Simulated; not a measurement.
## ScCuW2O8 — O-17 NMR of the central transition

Cell: a computed structure from the Materials Project (it need not be an observed phase).

```cif
data_ScCuW2O8
_symmetry_space_group_name_H-M 'C2/c'
_symmetry_Int_Tables_number 15
_cell_length_a 9.6487
_cell_length_b 11.6651
_cell_length_c 5.0855
_cell_angle_alpha 90.000
_cell_angle_beta 91.009
_cell_angle_gamma 90.000
loop_
_atom_site_label
_atom_site_type_symbol
_atom_site_symmetry_multiplicity
_atom_site_Wyckoff_symbol
_atom_site_fract_x
_atom_site_fract_y
_atom_site_fract_z
Sc Sc 4 e 0.5000 0.3311 0.2500
Cu Cu 4 e 0.5000 0.8327 0.2500
W W 8 f 0.2540 0.0848 0.2491
O9 O 8 f 0.3775 0.3189 0.9044
O13 O 8 f 0.8589 0.9433 0.4347
O17 O 8 f 0.3777 0.1891 0.3887
O21 O 8 f 0.6448 0.9480 0.0685
```

One atom of each set is listed; the run and its k-mesh use a cell of 24 atoms with edges of 7.57, 7.57, 5.09 Å.

Level of theory: DFT, r2SCAN, plane waves and PAW, scalar-relativistic, 500 eV cutoff, Γ-centred 3×3×4 k-points, Fermi–Dirac smearing 0.02 eV.

O-17 has I = 5/2 and Q = -25.58 mb (Pyykkö 2018); at 35.2 T its Larmor frequency is ν₀ = 203.3 MHz. Only the quadrupole interaction is simulated: positions count from each site's isotropic chemical shift, and J coupling is left out, as are shift anisotropy and dipolar coupling, which fast spinning averages.

**Question.** Give C_Q, η, the quadrupolar product P_Q = |C_Q|(1 + η²/3)^½, the second-order isotropic shift and the breadth of the pattern (fast magic-angle spinning) for each O site.

**Answer.** 

| site | first shell | C_Q (MHz) | η | P_Q (MHz) | δ_QIS (ppm) | breadth (kHz) |
| --- | --- | --- | --- | --- | --- | --- |
| O9 | 1 W at 1.86 Å, 1 Sc at 2.11 Å, 1 Cu at 2.27 Å | 1.56 | 0.76 | 1.70 | -0.422 | 0.196 |
| O13 | 2 W at 1.99–2.18 Å, 1 Sc at 2.12 Å | 2.30 | 0.44 | 2.37 | -0.817 | 0.385 |
| O17 | 1 W at 1.84 Å, 1 Sc at 2.16 Å, 1 Cu at 2.18 Å | 1.17 | 0.75 | 1.28 | -0.237 | 0.110 |
| O21 | 2 W at 1.94–2.08 Å, 1 Cu at 2.16 Å; also 1 Cu at 3.32 Å | 2.51 | 0.51 | 2.61 | -0.993 | 0.468 |

δ_QIS = −(ν_Q²/30ν₀²)[I(I+1) − 3/4](1 + η²/3) × 10⁶ ppm with ν_Q = 3|C_Q|/[2I(2I−1)]; it falls as 1/B₀² in ppm, and the breadth as 1/B₀ in kHz.

At O13 V_zz stands upright on the plane through its three neighbours (within 11°).

At this cell the r2SCAN pressure is -12 GPa, so with r2SCAN the cell would shrink if it were relaxed. The entry's cell may itself be off. The largest force is 1.3 eV/Å, so the atoms aren't at the calculated equilibrium and relaxing them would move these values. Without spin–orbit coupling the gradients at and beside W can be off by some per cent, at some sites by more.

The run took 2.2 min of wall time (2.2 min of CPU time) and 1.5 GiB at its peak, on 1 thread of Intel Xeon Platinum 8259CL CPU @ 2.50GHz (Skylake/Cascade Lake) (x86_64; 44 cores open to the job, memory cap 2.5 GiB, no GPU), a shared host with a load of 0.6 a core.
